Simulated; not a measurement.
# HgS (Fm-3m): convergence with k mesh

Aim: find how far k mesh must go before the results for HgS settle, at PBE. This setting moves, with any that are tied to it; all else stays.

Program: an electronic-structure code. These are calculated values, not measurements. Logs are shortened: lines on timing, memory, paths and dates and some standing lists are left out, and cuts for length are marked.

**1. Starting point**

It takes space group Fm-3m (No. 225, cubic). The conventional cell has a = 5.582 Å, b = 5.582 Å, c = 5.582 Å, α = 90.00°, β = 90.00°, γ = 90.00°. Hg (site symmetry m-3m) has 6 S at 2.79 Å as nearest neighbours. S (site symmetry m-3m) has 6 Hg at 2.79 Å as nearest neighbours.

Measurements of this composition are mostly on another form, of space group No. 152.

**2. With k mesh 3 × 3 × 3**

Input file input.yaml:

```yaml
crystal:
  lattice:
    - [0.0, 2.790765, 2.790765]
    - [2.790765, 0.0, 2.790765]
    - [2.790765, 2.790765, 0.0]
  atoms:
    - { symbol: Hg, position: [0.0, 0.0, 0.0] }
    - { symbol: S, position: [0.5, 0.5, 0.5] }
hamiltonian:
  xc: pbe
  pseudopotentials: { kind: paw, level: accurate }
kpoints:
  mp_grid: { grid: [3, 3, 3] }
scf:
  occupations: { method: methfessel_paxton, width: 0.1 }
output:
  forces: true
  stress: true
  eigenvalues: true
```

Potentials or basis: built-in PAW earlier set.

Command:

```sh
$ dft run input.yaml --threads 2 --pin off --max-ram 5632MiB --backend cpu --events-out ev --progress --plain --runs-dir out
```

What it wrote:

```text
Warning: RAYON_NUM_THREADS=2 ignored (pool sized by the plan → 2); use --threads N
Engine: dft, x86_64-unknown-linux-gnu
Pseudopotentials: kind: paw, level: accurate
Pseudopotential: Hg, paw, valence charge 20, recommended cutoff 1000 eV (high), Hg.paw
Pseudopotential: S, paw, valence charge 6, recommended cutoff 580 eV (normal), S.paw#accurate
Functional definition: PBE
  parameter kappa = 0.804
  parameter beta = 0.06672455060314922
  exchange = pbe_x(kappa = kappa, mu = beta*pi^2/3)
  correlation = pbe_c(beta = beta)
Crystal: 2 atoms, lattice volume = 43.471 Å³
Basis set: ecut = 1000 eV, 3119 PW (Γ), exchange–correlation on 90×90×90 points (8 copies of the dense FFT grid, shifted against one another)
Bands: 17, of which v1, the nominal top of the filled ones, is band 13 counted from 1 (12 counted from 0)
Symmetry: 48 space group operations
Space group: Fm-3m (ITA 225), of the structure as read, at distance tolerance 3.5e-5 Å
k-points: 4 of 27
Non-local potential: Hg, projectors of the file, l = 0: 2, l = 1: 2, l = 2: 2, l = 3: 1
Non-local potential: S, projectors of the file, l = 0: 3, l = 1: 3, l = 2: 2, l = 3: 1, l = 4: 1
PAW form: soft (Blöchl's): semilocal exchange-correlation on the pseudo side does not see the compensation charge
PAW one-centre angular grid: Hg, 590 points (default); XC on 64 Gauss nodes
PAW one-centre angular grid: S, 194 points (default); XC on 64 Gauss nodes
Initial density: superposition of atomic densities (chi_scale 0.1, normalization cell, long waves kept (reshape's long-wave potential 0.00 eV rms))
Initial wavefunctions: pseudopotential atomic-orbital guess
Functional: x = pbe(κ = 0.804, μ = 0.2195149727645171), c = pbe(β = 0.06672455060314922)
SCF iter   1: F=—  HF=-14749.386320 eV  |F-HF|=—  |Δ(HF+E_count)|=         —  Δρ=2.80e-2  dr2=4.52e-1  ethr=3.10e-3  ⟨swp⟩=5.0  Hψ=325  notcnv=0
preconditioner: auto → none  [insulator: Δε(μ)=0.748 eV  Ē_g=11.188 eV  σ=0.100 eV  W_gap=0.94  n_scr=14 (ndim 8)  ℏωp=23.9 eV  f_vac=0.001  D(μ)=4.83/eV (n_scr^D=58)  ε∞_Penn≈5.6]
SCF iter   2: F=—  HF=-14749.268620 eV  |F-HF|=—  |Δ(HF+E_count)|=   1.18e-1  S|Δr|=    0.00e0  Δρ=1.41e-2  dr2=5.36e-2  ethr=1.74e-3  ⟨swp⟩=3.0  Hψ=133  notcnv=0
SCF iter   3: F=—  HF=-14749.260906 eV  |F-HF|=—  |Δ(HF+E_count)|=   7.71e-3  S|Δr|=    0.00e0  Δρ=5.33e-3  dr2=8.03e-3  ethr=2.06e-4  ⟨swp⟩=2.8  Hψ=154  notcnv=0
SCF iter   4: F=—  HF=-14749.261248 eV  |F-HF|=—  |Δ(HF+E_count)|=   3.42e-4  S|Δr|=    0.00e0  Δρ=3.16e-3  dr2=2.42e-3  ethr=3.09e-5  ⟨swp⟩=2.0  Hψ=88  notcnv=0
SCF iter   5: F=—  HF=-14749.261044 eV  |F-HF|=—  |Δ(HF+E_count)|=   2.04e-4  S|Δr|=    0.00e0  Δρ=6.87e-4  dr2=1.12e-4  ethr=9.32e-6  ⟨swp⟩=2.2  Hψ=119  notcnv=0
SCF iter   6: F=—  HF=-14749.261070 eV  |F-HF|=—  |Δ(HF+E_count)|=   2.65e-5  S|Δr|=    0.00e0  Δρ=8.04e-5  dr2=1.60e-6  ethr=4.32e-7  ⟨swp⟩=2.8  Hψ=116  notcnv=0
SCF iter   7: F=—  HF=-14749.261165 eV  |F-HF|=—  |Δ(HF+E_count)|=   9.42e-5  S|Δr|=    0.00e0  Δρ=7.64e-6  dr2=6.29e-9  ethr=3.85e-10  ⟨swp⟩=4.8  Hψ=394  notcnv=0
SCF iter   8: F=-14749.261165 eV  HF=-14749.261165 eV  |F-HF|=5.46e-12  |Δ(HF+E_count)|=   6.65e-9  S|Δr|=    0.00e0  Δρ=3.43e-7  dr2=2.41e-11  ethr=2.42e-11  ⟨swp⟩=2.0  Hψ=230  notcnv=0
SCF 1 converged in 8 iterations: F = -14749.261165 eV  dr2 = 2.41e-11
SCF converged after 8 iterations
Stability not checked: this state was not tested for a lower state beside it, because cold or Methfessel-Paxton smearing, or corrected tetrahedra, fill the levels in a way that the test cannot read (fill_not_monotonic; see scf.lower_state_search)
Free energy (F): -14749.261165 eV
Harris-Foulkes:  -14749.261165 eV  (|F-HF|=5.46e-12)
Internal energy: -14749.259196 eV  (E = F + TS)
E sigma→0 (E₀):  -14749.260672 eV
Entropy (-TS):   -0.001969 eV (-0.985 meV/atom)
Fermi energy:    10.246839 eV
--- Per-component energies (eV) ---
  E_band       = -437.341135
  E_kinetic    = 1073.655548
  E_local      = -4435.511863  (includes V_loc(G=0)·N_el)
  E_nonlocal   = 1131.015650
  E_hartree    = 1280.458841
  E_xc         = -394.920896
  E_vxc        = -444.388856  (∫ρ·V_xc dr)
  E_paw        = -10488.007396  (= ΣΔE_a, less E_core_relax)
  E_vpaw       = -323.029139  (= ΣTr[D̂ρ^β], less what the cores' own moments, if any, meet on the grid)
  E_core_relax = -0.000154  (the energy of the cores' relaxation)
  E_aug_tail   = 0.000059  (compensation charges beyond the density's cutoff)
  E_ewald      = -2915.948986
  E_smearing   = -0.001969  (= −TS)
  E_closure    = -0.000000  (closes the sum)
  Σ components = -14749.261165   (vs F -14749.261165, Δ=0.00e0)
--- Forces (eV/Å), atoms counted from 1 ---
  atom   1  Hg    -0.00000000     0.00000000     0.00000000
  atom   2  S      0.00000000     0.00000000     0.00000000
  max |Σ_I F_I| component: 1.54e-30 eV/Å
--- Stress (GPa, compression-positive) ---
        2.231405       0.000000       0.000000
        0.000000       2.231405      -0.000000
        0.000000      -0.000000       2.231405
  P = ⅓ Tr σ = 2.2314 GPa (22.314 kbar)
--- Band table (eV) ---
  k-point 0: bands = ["-103.9663", "-52.3420", "-52.3420", "-52.3420", "-2.6978", "4.0125", "4.0125", "4.0125", "4.0288", "4.0288", "9.2272", "9.2272", "9.2272", "9.4428", "19.8731", "19.8731", "19.8731"]
  k-point 1: bands = ["-103.9663", "-52.3433", "-52.3422", "-52.3422", "-1.8951", "3.5809", "3.6104", "3.6104", "4.2497", "4.2497", "5.7798", "10.1827", "10.1827", "13.1858", "15.5487", "16.7079", "16.7079"]
  k-point 2: bands = ["-103.9663", "-52.3432", "-52.3425", "-52.3425", "-1.9097", "3.8014", "3.8283", "4.1537", "4.2821", "4.2821", "6.9584", "8.3817", "8.3817", "10.5528", "17.3293", "17.6735", "19.6386"]
  k-point 3: bands = ["-103.9663", "-52.3432", "-52.3432", "-52.3425", "-1.5867", "3.6386", "3.7152", "4.0417", "4.3409", "4.5200", "6.0650", "7.1887", "9.4967", "12.0192", "16.2285", "17.8309", "17.9012"]
```

Run time: 0.95 s. Hardware: 2 threads of Intel Xeon Platinum 8488C (Sapphire Rapids), shared host; peak memory 0.43 GiB.

What came out:

```
Free energy            : -14749.2612 eV
Pressure               : 2.2 GPa
Band gap on the k mesh : none (metal or under the smearing width)
```

**3. With k mesh 4 × 4 × 4**

input.yaml, as its differences from that of step 2:

```diff
@@ -12,3 +12,3 @@
 kpoints:
-  mp_grid: { grid: [3, 3, 3] }
+  mp_grid: { grid: [4, 4, 4] }
 scf:
```

Potentials or basis: built-in PAW earlier set.

Command:

```sh
$ dft run input.yaml --threads 2 --pin off --max-ram 5632MiB --backend cpu --events-out ev --progress --plain --runs-dir out
```

Wall time 0.95 s (2 threads of Intel Xeon Platinum 8488C (Sapphire Rapids), shared host); peak memory 0.45 GiB.

Results:

```
Free energy            : -14749.6286 eV
Pressure               : 0.0 GPa
Band gap on the k mesh : none (metal or under the smearing width)
```

**4. With k mesh 5 × 5 × 5**

input.yaml, as its differences from that of step 3:

```diff
@@ -12,3 +12,3 @@
 kpoints:
-  mp_grid: { grid: [4, 4, 4] }
+  mp_grid: { grid: [5, 5, 5] }
 scf:
```

Command:

```sh
$ dft run input.yaml --threads 2 --pin off --max-ram 5632MiB --backend cpu --events-out ev --progress --plain --runs-dir out
```

Run time: 1.1 s. Hardware: 2 threads of Intel Xeon Platinum 8488C (Sapphire Rapids), shared host; peak memory 0.45 GiB.

What came out:

```yaml
Free_energy: -14749.6321 eV
Pressure: -0.3 GPa
Band_gap_on_the_k_mesh: none (metal or under the smearing width)
```

**5. With k mesh 6 × 6 × 6**

input.yaml, as its differences from that of step 4:

```diff
@@ -12,3 +12,3 @@
 kpoints:
-  mp_grid: { grid: [5, 5, 5] }
+  mp_grid: { grid: [6, 6, 6] }
 scf:
```

Command:

```sh
$ dft run input.yaml --threads 2 --pin off --max-ram 5632MiB --backend cpu --events-out ev --progress --plain --runs-dir out
```

Wall time 1.4 s (2 threads of Intel Xeon Platinum 8488C (Sapphire Rapids), shared host); peak memory 0.47 GiB.

Results:

| Property | Result |
| --- | --- |
| Free energy | -14749.6085 eV |
| Pressure | -0.2 GPa |
| Band gap on the k mesh | none (metal or under the smearing width) |

**6. With k mesh 7 × 7 × 7**

input.yaml, as its differences from that of step 5:

```diff
@@ -12,3 +12,3 @@
 kpoints:
-  mp_grid: { grid: [6, 6, 6] }
+  mp_grid: { grid: [7, 7, 7] }
 scf:
```

Potentials or basis: built-in PAW earlier set.

Command:

```sh
$ dft run input.yaml --threads 2 --pin off --max-ram 5632MiB --backend cpu --events-out ev --progress --plain --runs-dir out
```

Wall time 1.7 s (2 threads of Intel Xeon Platinum 8488C (Sapphire Rapids), shared host); peak memory 0.49 GiB.

It converged, with:

```yaml
Free_energy: -14749.6439 eV
Pressure: -0.5 GPa
Band_gap_on_the_k_mesh: none (metal or under the smearing width)
```

**7. With k mesh 9 × 9 × 9**

input.yaml, as its differences from that of step 6:

```diff
@@ -12,3 +12,3 @@
 kpoints:
-  mp_grid: { grid: [7, 7, 7] }
+  mp_grid: { grid: [9, 9, 9] }
 scf:
```

Command:

```sh
$ dft run input.yaml --threads 2 --pin off --max-ram 5632MiB --backend cpu --events-out ev --progress --plain --runs-dir out
```

Run time: 2.3 s. Hardware: 2 threads of Intel Xeon Platinum 8488C (Sapphire Rapids), shared host; peak memory 0.51 GiB.

Results (log left out):

| Item | Value |
| --- | --- |
| Free energy | -14749.6355 eV |
| Pressure | -0.6 GPa |
| Band gap on the k mesh | none (metal or under the smearing width) |

**8. With k mesh 11 × 11 × 11**

input.yaml, as its differences from that of step 7:

```diff
@@ -12,3 +12,3 @@
 kpoints:
-  mp_grid: { grid: [9, 9, 9] }
+  mp_grid: { grid: [11, 11, 11] }
 scf:
```

Command:

```sh
$ dft run input.yaml --threads 2 --pin off --max-ram 5632MiB --backend cpu --events-out ev --progress --plain --runs-dir out
```

Wall time 3.2 s (2 threads of Intel Xeon Platinum 8488C (Sapphire Rapids), shared host); peak memory 0.54 GiB.

The run converged. Its results:

```yaml
Free_energy: -14749.6405 eV
Pressure: -0.6 GPa
Band_gap_on_the_k_mesh: none (metal or under the smearing width)
```

**9. With k mesh 13 × 13 × 13**

input.yaml, as its differences from that of step 8:

```diff
@@ -12,3 +12,3 @@
 kpoints:
-  mp_grid: { grid: [11, 11, 11] }
+  mp_grid: { grid: [13, 13, 13] }
 scf:
```

Potentials or basis: built-in PAW earlier set.

Command:

```sh
$ dft run input.yaml --threads 2 --pin off --max-ram 5632MiB --backend cpu --events-out ev --progress --plain --runs-dir out
```

Run time: 4.7 s. Hardware: 2 threads of Intel Xeon Platinum 8488C (Sapphire Rapids), shared host; peak memory 0.59 GiB.

Results (log left out):

| Item | Value |
| --- | --- |
| Free energy | -14749.6350 eV |
| Pressure | -0.5 GPa |
| Band gap on the k mesh | none (metal or under the smearing width) |

**10. Summary**

```
      k mesh  energy less the tightest run, at zero smearing (meV/atom)  pressure (GPa)  SCF cycles  CPU time (s)  peak memory (GiB)
   3 × 3 × 3                                                     187.18            2.23           8           1.5               0.43
   4 × 4 × 4                                                       3.45           -0.01           7           1.6               0.45
   5 × 5 × 5                                                       1.96           -0.28           7           1.9               0.45
   6 × 6 × 6                                                      13.31           -0.20           7           2.5               0.47
   7 × 7 × 7                                                      -4.02           -0.47           7           2.9               0.49
   9 × 9 × 9                                                      -0.23           -0.59           8           4.2               0.51
11 × 11 × 11                                                      -2.73           -0.57           7             6               0.54
13 × 13 × 13                                                       0.00           -0.52           7           8.9               0.59
```

Against the tightest run, the pressure stays within 0.1 GPa from 7 × 7 × 7 on. Not settled before the last step: the energy (to 1 meV/atom). Meshes of other sizes hit other points, so gaps and Fermi surfaces needn't settle smoothly. The tightest run that finished is the yardstick and may itself not be fully converged.
